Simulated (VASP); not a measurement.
Runs of VASP 6.6.1 on Si. Symmetry: Fd-3m, No. 227, cubic system. The conventional cell has a = 5.437 Å, b = 5.437 Å, c = 5.437 Å, α = 90.00°, β = 90.00°, γ = 90.00°. Si (site symmetry -43m) has 4 Si at 2.35 Å as nearest neighbours. 

```csv
task,level,potentials or basis,cell,k mesh,cutoff (eV),gap on the mesh (eV),pressure (GPa),relaxed volume (Å³/atom)
relaxation of cell and atoms,PBEsol,"VASP PAW PBE potentials, release 64 (Si)",relaxed,14 × 14 × 14,580,0.46,0.0,20.07
relaxation of cell and atoms,PBEsol,"VASP PAW PBE potentials, release 64 (Si)",relaxed,14 × 14 × 14,300,0.46,0.0,20.05
relaxation of cell and atoms,PBEsol,"VASP PAW PBE potentials, release 64 (Si)",relaxed,14 × 14 × 14,600,0.46,0.0,20.07
relaxation of cell and atoms,RPBE,"VASP PAW PBE potentials, release 64 (Si)",relaxed,14 × 14 × 14,600,(a),0.0,20.77
relaxation of cell and atoms,PBEsol,"VASP PAW PBE potentials, release 64 (Si)",relaxed,14 × 14 × 14,480,0.46,0.0,20.07
relaxation of cell and atoms,LDA,"VASP PAW LDA potentials, release 64 (Si)",relaxed,14 × 14 × 14,600,0.44,0.0,19.72
relaxation of cell and atoms,PBEsol,"VASP PAW PBE potentials, release 64 (Si)",relaxed,6 × 6 × 6,600,(b),0.0,-
single point,PBEsol,"VASP PAW PBE potentials, release 64 (Si)",as given,14 × 14 × 14,520,0.46,-0.1,-
```

Alike in all rows: no spin polarisation; smearing gaussian 0.1 eV.

Question: Fill in the values left out.

Answer: (a) 0.70; (b) 0.59.

Caveats: the PAW data sets were made with another functional, which shifts forces and pressure a little (some runs); the cutoff is under 1.25 times the usual one of these potentials, so pressure, stress and relaxed cells hold a basis-set (Pulay) error (some runs); the relaxation stopped at its first step, so nothing moved (some runs); the cell was measured hot, at 618 K (some runs).

A k mesh can miss the band edges.

Runs at the PBE level aren't shown here.

Wall-clock times with 2 atoms in the input: PBEsol cell relaxation (5 runs), 7.9 to 42 s each; PBEsol single point, 40 s; LDA cell relaxation, 47 s; RPBE cell relaxation, 53 s. They ran on one MPI rank of Intel Xeon 6975P-C (Granite Rapids). Launch command: `mpirun -np 1 vasp_std > vasp.out`. This isn't a like-for-like benchmark. The hosts were shared with other jobs.
